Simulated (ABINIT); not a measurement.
Runs of ABINIT 10.8.3 (patched build) on CsGeBr3. It takes space group R3m (No. 160, trigonal). The conventional cell has a = 7.939 Å, b = 7.939 Å, c = 10.005 Å, α = 90.00°, β = 90.00°, γ = 120.00°. Around Cs (site symmetry 3m) lie 12 Br at 3.97 to 4.09 Å. Br (site symmetry m) has 1 Ge at 2.55 Å as nearest neighbours. Ge (site symmetry 3m) has 3 Br at 2.55 Å as nearest neighbours. The cell comes from a database or a generator and needn't be the stable form of this composition.

| task | level | potentials or basis | k mesh | smearing | k points of the masses | bands of the masses | bands in the sums | one-shot functional | gap on the mesh (eV) | pressure (GPa) | largest force (eV/Å) |
| --- | --- | --- | --- | --- | --- | --- | --- | --- | --- | --- | --- |
| single point | LDA | PseudoDojo NC SR LDA v0.4.1 standard | 4 × 4 × 4 | fermi-dirac 0.05 eV | - | - | - | - | 1.13 | - | 0.02 |
| single point | PBEsol | PseudoDojo NC SR PBEsol v0.4.1 standard | 4 × 4 × 4 | fermi-dirac 0.05 eV | - | - | - | - | 1.14 | -0.8 | 0.07 |
| effective masses | LDA | PseudoDojo NC SR LDA v0.4.1 standard | 4 × 4 × 4 | fixed | [[0.5, 0.5, 0.5]] | [[22, 23]] | - | - | - | - | 0.02 |
| Berry-phase polarisation | PBEsol | PseudoDojo NC SR PBEsol v0.4.1 standard | 4 × 4 × 4 | fixed | - | - | - | - | - | -0.8 | 0.07 |
| one-shot levels of the hybrid PBE0 | LDA | PseudoDojo NC SR LDA v0.4.1 standard | 3 × 3 × 3 | fixed | - | - | 30 | PBE0 | (a) | - | - |

Alike in all rows: no spin polarisation; cell as given; cutoff (eV) 952.

Question: Fill in the values left out.

Answer: (a) 3.36.

Caveats: spin-orbit coupling is left out, which moves the levels of the heavy elements (some runs); an odd mesh through Γ misses points on the zone boundary, where band edges often lie (some runs).

A k mesh can miss the band edges, and the runs leave out spin-orbit coupling on Br, Cs, Ge.

Cost: 5 timed runs behind this (inputs of 5 atoms) took 3.8 to 24 min of wall time each (median 7.6 min), on one thread of various AMD EPYC and Arm Neoverse processors. For example: PBEsol single point, 3.8 min; LDA single point, 4 min. Launch command: `abinit run.abi > log 2>&1`. Each time covers all that its run computed. The hosts were shared, so the times are rough.
